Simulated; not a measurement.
## Calculated field gradients at the nuclei for Al9Si2BO19

The cell is a Materials Project structure (computed, not necessarily an observed phase), taken as it stands.

Space group Cm (No. 8); a = 15.1716, b = 5.7934, c = 7.6762 Å, β = 92.37°.

```
site  Wyckoff  site symmetry       x       y       z
 Al1       2a              m  0.5507  0.0000  0.1672
 Al2       2a              m  0.4382  0.0000  0.6857
 Al3       4b              1  0.6218  0.7568  0.8361
 Al5       4b              1  0.3824  0.2467  0.3499
 Al7       2a              m  0.7468  0.0000  0.1472
 Al8       2a              m  0.2044  0.0000  0.5074
 Al9       2a              m  0.7029  0.0000  0.5032
Si10       2a              m  0.2955  0.0000  0.0036
Si11       2a              m  0.0492  0.0000  0.1811
   B       2a              m  0.9765  0.0000  0.6367
 O13       2a              m  0.5490  0.0000  0.7630
 O14       2a              m  0.4555  0.0000  0.2903
 O15       2a              m  0.6858  0.0000  0.9443
 O16       2a              m  0.3188  0.0000  0.4538
 O17       2a              m  0.9507  0.0000  0.2641
 O18       2a              m  0.0498  0.0000  0.7479
 O19       2a              m  0.1919  0.0000  0.9269
 O20       2a              m  0.8057  0.0000  0.3922
 O21       4b              1  0.5531  0.7309  0.0550
 O23       4b              1  0.4390  0.2904  0.5795
 O25       4b              1  0.3090  0.2302  0.1331
 O27       4b              1  0.6870  0.7539  0.6282
 O29       2a              m  0.3649  0.0000  0.8531
 O30       2a              m  0.6513  0.0000  0.2907
 O31       2a              m  0.1254  0.0000  0.3334
```

One atom of each set is listed; the run and its k-mesh use a cell of 31 atoms with edges of 8.12, 8.12, 7.68 Å.

Method: Kohn–Sham DFT, r2SCAN, plane waves and PAW, scalar-relativistic, 500 eV cutoff, Γ-centred 4×4×3 k-points, Fermi–Dirac smearing 0.02 eV.

Conventions: |V_zz| ≥ |V_yy| ≥ |V_xx|, η = (V_xx − V_yy)/V_zz, C_Q = eQV_zz/h.

²⁷Al: I = 5/2, Q = 146.6 mb; B-10: I = 3, Q = 84.59 mb; O-17: I = 5/2, Q = -25.58 mb. Nuclear quadrupole moments: year-2017 set (Pyykkö).

```csv
site,atoms,first shell,"V_xx, V_yy, V_zz (10²¹ V/m²)",η,C_Q (MHz)
Al1,1,4 O at 1.76–1.78 Å; also 1 O at 2.72 Å,"-0.83, -1.21, 2.04",0.19,7.24
Al2,1,4 O at 1.73–1.87 Å; also 2 O at 2.49–3.06 Å,"0.35, 2.27, -2.61",0.73,-9.26
Al3,2,6 O at 1.86–2.02 Å,"-0.27, -1.10, 1.37",0.61,4.85
Al5,2,6 O at 1.88–1.97 Å,"0.14, 1.11, -1.25",0.77,-4.42
Al7,1,5 O at 1.78–2.05 Å,"0.57, 0.72, -1.29",0.12,-4.59
Al8,1,4 O at 1.76–1.80 Å,"-0.43, -0.70, 1.13",0.23,4.01
Al9,1,4 O at 1.74–1.81 Å,"-1.23, -1.50, 2.73",0.10,9.67
Si10,1,4 O at 1.59–1.67 Å,"0.81, 1.56, -2.37",0.32,–
Si11,1,4 O at 1.61–1.65 Å,"0.63, 0.90, -1.53",0.17,–
B,1,3 O at 1.37–1.40 Å,"-1.12, -1.42, 2.54",0.12,5.20
O13,1,3 Al at 1.76–1.86 Å; also 2 B at 3.23 Å,"1.84, 2.67, -4.51",0.18,2.79
O14,1,"3 Al at 1.76–1.88 Å; also 1 Al at 3.06 Å, 3 Si at 3.21–3.35 Å","2.04, 2.50, -4.55",0.10,2.81
O15,1,3 Al at 1.78–1.88 Å; also 1 Al at 2.72 Å,"1.94, 2.52, -4.46",0.13,2.76
O16,1,3 Al at 1.80–1.92 Å; also 1 Al at 2.49 Å,"0.70, 2.71, -3.41",0.59,2.11
O17,1,"1 Si at 1.65 Å, 2 Al at 1.93 Å","1.36, 5.77, -7.13",0.62,4.41
O18,1,"1 B at 1.37 Å, 2 Al at 1.95 Å; also 1 Al at 3.04 Å","-2.73, -4.13, 6.86",0.20,-4.24
O19,1,"1 Si at 1.66 Å, 2 Al at 1.94 Å","0.62, 6.56, -7.18",0.83,4.44
O20,1,4 Al at 1.81–2.05 Å; also 1 B at 3.14 Å,"1.16, 1.77, -2.93",0.21,1.81
O21,2,"1 Si at 1.65 Å, 2 Al at 1.78–2.02 Å","1.03, 5.88, -6.92",0.70,4.28
O23,2,"1 B at 1.40 Å, 2 Al at 1.87–1.94 Å","-0.52, -7.56, 8.08",0.87,-5.00
O25,2,"1 Si at 1.67 Å, 2 Al at 1.83–1.97 Å","0.058, 6.41, -6.47",0.98,4.00
O27,2,3 Al at 1.74–1.91 Å,"1.56, 3.72, -5.27",0.41,3.26
O29,1,"1 Si at 1.59 Å, 1 Al at 1.73 Å, angle 179°","-3.94, -4.06, 8.01",0.01,-4.95
O30,1,3 Al at 1.76–1.86 Å,"1.80, 2.75, -4.56",0.21,2.82
O31,1,"1 Si at 1.61 Å, 1 Al at 1.76 Å, angle 177°","-3.76, -4.40, 8.16",0.08,-5.05
```

At B, O13, O14, O15, O17 and O21 and others V_zz stands upright on the plane through its three neighbours (within 7°) in each case. At O18 V_zz points along its shortest bond, to B (within 5°). At O29 V_zz points along the line of its two bonds (within 2°).

Si has no stable isotope with a ground-state quadrupole moment in the table, so no C_Q is given.

At this cell the r2SCAN pressure is -6 GPa, so with r2SCAN the cell would shrink if it were relaxed. The entry's cell may itself be off. The largest force is 0.4 eV/Å, so the atoms aren't at the calculated equilibrium and relaxing them would move these values. With these PAW files V_zz is typically within 2 to 3 % of all-electron values, but misses above 10 % occur on Al. Where η is near 1 the sign of V_zz means little.

Hardware: 1 thread of Arm Neoverse V1 (aarch64; 8 cores open to the job, memory cap 2.5 GiB, no GPU), a shared host with a load of 0.5 a core. Wall time 4 min, CPU time 4 min, peak memory 1.6 GiB.
